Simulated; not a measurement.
SrZnPF: input and output

Input file of the program:

```yaml
crystal:
  lattice:
    - [4.062088, 0.0, 0.0]
    - [0.0, 4.062088, 0.0]
    - [0.0, 0.0, 9.079664]
  atoms:
    - { symbol: Sr, position: [0.25, 0.25, 0.3424] }
    - { symbol: Sr, position: [0.75, 0.75, 0.6576] }
    - { symbol: F, position: [0.25, 0.75, 0.5] }
    - { symbol: F, position: [0.75, 0.25, 0.5] }
    - { symbol: Zn, position: [0.25, 0.75, 0.0] }
    - { symbol: Zn, position: [0.75, 0.25, 0.0] }
    - { symbol: P, position: [0.75, 0.75, 0.1642] }
    - { symbol: P, position: [0.25, 0.25, 0.8358] }
  symmetry: { tolerance: 0.0003 }
kpoints:
  mp_grid: { grid: [6, 6, 3], shift: [0, 0, 0] }
  band_path:
    path:
      - [0.0, 0.0, 0.0]
      - [0.0, 0.5, 0.0]
      - [0.5, 0.5, 0.0]
      - [0.0, 0.0, 0.0]
      - [0.0, 0.0, 0.5]
      - [0.0, 0.5, 0.5]
      - [0.5, 0.5, 0.5]
      - [0.0, 0.0, 0.5]
      - [0.0, 0.5, 0.0]
      - [0.0, 0.5, 0.5]
      - [0.5, 0.5, 0.0]
    npoints: 6
magnetization:
  spin_polarized: false
scf:
  occupations: { method: fermi_dirac }
  lower_state_search: "off"
  max_iter: 200
hamiltonian:
  pseudopotentials: { kind: paw }
  xc: pbe
basis:
  ecutwfc: 420
  fft_grid_basis: typed
output:
  forces: true
  stress: true
  eigenvalues: true
  bader: true
  populations: true
  elf: true
  write_potential: true
  volumetric_format: npy
  dos:
    e_range: [-12, 8]
    de: 0.05
    projected: { site_lists: { F: [F], P: [P], Sr: [Sr], Zn: [Zn] } }
checkpoint:
  read: saved_state
```

The run starts from an earlier solution of this cell. 

Parts of the output:

```
Pseudopotentials: kind: paw
Pseudopotential: Sr, paw, valence charge 10, recommended cutoff 420 eV (normal), Sr.paw
Pseudopotential: F, paw, valence charge 7, recommended cutoff 420 eV (normal), F.paw
Pseudopotential: Zn, paw, valence charge 12, recommended cutoff 420 eV (normal), Zn.paw
Pseudopotential: P, paw, valence charge 5, recommended cutoff 420 eV (normal), P.paw
Functional definition: PBE
  exchange = pbe_x(kappa = kappa, mu = beta*pi^2/3)
  correlation = pbe_c(beta = beta)
Crystal: 8 atoms, lattice volume = 149.820 Å³
Basis set: ecut = 420 eV, 2967 PW (Γ), exchange–correlation on 60×60×128 points (8 copies of the dense FFT grid, shifted against one another)
Bands: 42, of which v1, the nominal top of the filled ones, is band 34 counted from 1 (33 counted from 0)
Symmetry: 16 space group operations
Space group: P4/nmm (ITA 129), of the structure as read, at distance tolerance 1.6e-3 Å
k-points: 20 of 108
Initial density: read from a saved state, or passed on in memory by an earlier SCF of this step, an earlier step, the calling program or the single point that the run made first
Functional: x = pbe(κ = 0.804, μ = 0.2195), c = pbe(β = 0.0667)
SCF iter   1: F=—  Δρ=8.09e-4  dr2=1.60e-3
SCF iter   2: F=—  Δρ=4.05e-4  dr2=2.74e-4
SCF iter   3: F=—  Δρ=1.95e-4  dr2=5.01e-5
SCF iter   4: F=—  Δρ=7.82e-5  dr2=9.87e-6
SCF iter   5: F=—  Δρ=5.10e-5  dr2=2.54e-6
SCF iter   6: F=—  Δρ=1.31e-5  dr2=2.58e-7
SCF iter   7: F=-16864.3114 eV  Δρ=4.43e-6  dr2=2.29e-8
Free energy (F): -16864.3114 eV
Harris-Foulkes:  -16864.3114 eV  (|F-HF|=1.57e-8)
Internal energy: -16864.3102 eV  (E = F + TS)
E sigma→0 (E₀):  -16864.3108 eV
Entropy (-TS):   -0.0012 eV (-0.145 meV/atom)
Fermi energy:    8.7279 eV
--- Per-component energies (eV) ---
  E_band       = -152.5119
  E_kinetic    = 1306.7778
  E_local      = -6464.4314  (includes V_loc(G=0)·N_el)
  E_nonlocal   = 1843.9877
  E_hartree    = 2469.0033
  E_xc         = -906.3518
  E_vxc        = -757.6935  (∫ρ·V_xc dr)
  E_paw        = -10582.8672  (= ΣΔE_a)
  E_vpaw       = -1019.1724  (= ΣTr[D̂ρ^β])
  E_aug_tail   = 0.0035  (compensation charges beyond the density's cutoff)
  E_ewald      = -4530.4322
  E_smearing   = -0.0012  (= −TS)
--- Stress (GPa, compression-positive) ---
       -0.6659       0.0000       0.0000
        0.0000      -0.6659       0.0000
        0.0000       0.0000      -0.6113
  P = ⅓ Tr σ = -0.6477 GPa (-6.477 kbar)
--- Löwdin populations: 8 sites ---
  site symbol       q [e]
     0     Sr      8.3460
     1     Sr      8.3460
     2      F      7.7763
     3      F      7.7763
     4     Zn     10.8338
     5     Zn     10.8338
     6      P      6.5587
     7      P      6.5587
  spilling = 0.0143 (of n_electrons = 68.0000)
--- Bader charges: 8 sites ---
  site symbol  charge [e]  shift [e]
     0     Sr      1.5831     0.0001
     1     Sr      1.5831     0.0001
     2      F     -0.8501     0.0001
     3      F     -0.8501     0.0001
     4     Zn      0.5253     0.0026
     5     Zn      0.5253     0.0026
     6      P     -1.2583     0.0026
     7      P     -1.2583     0.0026
```

Origin: a database entry at a rescaled volume.

The run behind this (8 atoms in its input) needed 78 s of wall time on one thread (processor not recorded). The program was a development build.
